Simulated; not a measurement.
ZnGaAsSe: what symmetry allows forces and stress to be

```
Zn Ga As Se
1.0
     2.14534    1.23861    6.62370
    -2.14534    1.23861    6.62370
     0.00000   -2.47722    6.62370
Zn Ga As Se
1 1 1 1
Direct
  0.00594 0.00594 0.00594
  0.50008 0.50008 0.50008
  0.11689 0.11689 0.11689
  0.62710 0.62710 0.62710
```

Method: DFT PBEsol, scalar-relativistic, plane waves, PAW.

Settings: cutoff 420 eV, Γ-centred mesh 12×12×12 on the computed 4-atom cell, Gaussian smearing of 0.05 eV; no spin polarisation.

This distorted cell has space group R3m, with 6 operations.

Problem. Without a calculation: in which directions can each atom feel a force?

Solution. A force must be left unchanged by every operation that keeps its atom in place, so it lies in the space that those operations leave fixed. Atoms that the group maps onto each other feel forces of one size.
```json
{"atom": "Zn1", "site symmetry": "3m", "operations at the site": "6", "equivalent to atom": "1", "allowed force (Cartesian)": "along (0.00, 0.00, 1.00)"}
{"atom": "Ga2", "site symmetry": "3m", "operations at the site": "6", "equivalent to atom": "2", "allowed force (Cartesian)": "along (0.00, 0.00, 1.00)"}
{"atom": "As3", "site symmetry": "3m", "operations at the site": "6", "equivalent to atom": "3", "allowed force (Cartesian)": "along (0.00, 0.00, 1.00)"}
{"atom": "Se4", "site symmetry": "3m", "operations at the site": "6", "equivalent to atom": "4", "allowed force (Cartesian)": "along (0.00, 0.00, 1.00)"}
```

That leaves 4 independent force components of 12, tied by 1 condition that the forces sum to zero, so 3 remain. A relaxation in this cell that keeps the symmetry moves the atoms in these directions alone.

Problem. And the stress tensor?

Solution. It must be invariant under the point group, which leaves 2 independent components: yz, xz, xy vanish; xx = yy.

Problem. Do the computed values obey this?

Solution. Yes. Forces (eV/Å):
```
Zn1  0.000  0.000 -2.189
Ga2  0.000  0.000 -0.717
As3  0.000  0.000  3.181
Se4  0.000  0.000 -0.275
```

Stress (GPa, compression positive, xx yy zz yz xz xy): -8.64 -8.64 1.00 0.00 0.00 0.00. The program imposes the same operations on density, forces and stress, so this confirms the analysis and is no independent test of the calculation.

The PBEsol single point behind this (4 atoms in its input) took 19 s of wall time on one thread (processor not recorded). The program was a development build.
